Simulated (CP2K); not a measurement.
The system is CdH2O2.

```
Cd O H
1.0
     3.51553    0.00000    0.00000
    -1.75776    3.04453    0.00000
     0.00000    0.00000    4.64298
Cd O H
1 2 2
Direct
  0.00000 0.00000 0.00000
  0.33333 0.66667 0.24063
  0.66667 0.33333 0.75937
  0.33333 0.66667 0.44904
  0.66667 0.33333 0.55096
```

The cell comes from a database or a generator and needn't be the stable form of this composition.

Base run:

| Quantity | Value |
| --- | --- |
| Program | CP2K 2026.2 |
| Functional | PBEsol |
| Potentials or basis | POTENTIAL_UZH Cd GTH-PBE-q12, O GTH-PBE-q6, H GTH-PBE-q1; TZVP-MOLOPT-PBE-GTH basis |
| Density cutoff | 8163 eV |
| k mesh | 9 × 9 × 6 |
| Occupations | fermi-dirac, width 0.05 eV |
| Spin | no spin polarisation |

Its results: band gap on the k mesh 1.56 eV, indirect (least direct gap 1.90 eV); pressure 1.4 GPa; largest force 0.915 eV/Å.

Question: The run is repeated on the same cell with these changes: functional from PBEsol to PBE; occupations from fermi-dirac, width 0.05 eV to gaussian, width 0.1 eV. What comes out?

Answer: Band gap on the k mesh 1.75 eV, indirect (least direct gap 2.08 eV); pressure 4.9 GPa; largest force 0.500 eV/Å.

Caveats: the basis of atomic orbitals isn't converged, which shifts pressures, moduli and gaps; the potentials were made for another functional, which shifts forces and pressure (some runs); an odd mesh through Γ misses points on the zone boundary, where band edges often lie (some runs).

Wall time of the runs with 5 atoms in the input: PBE single point, 46 s; PBEsol band structure, 47 s. They ran on one thread of Arm Neoverse V2. Launch command of the longer: `OMP_NUM_THREADS=1 cp2k.psmp -i cdh2o2_bands.inp -o cdh2o2_bands.out`. The times give a sense of scale, and aren't a controlled comparison. The hosts were shared with other jobs, which can slow a run.
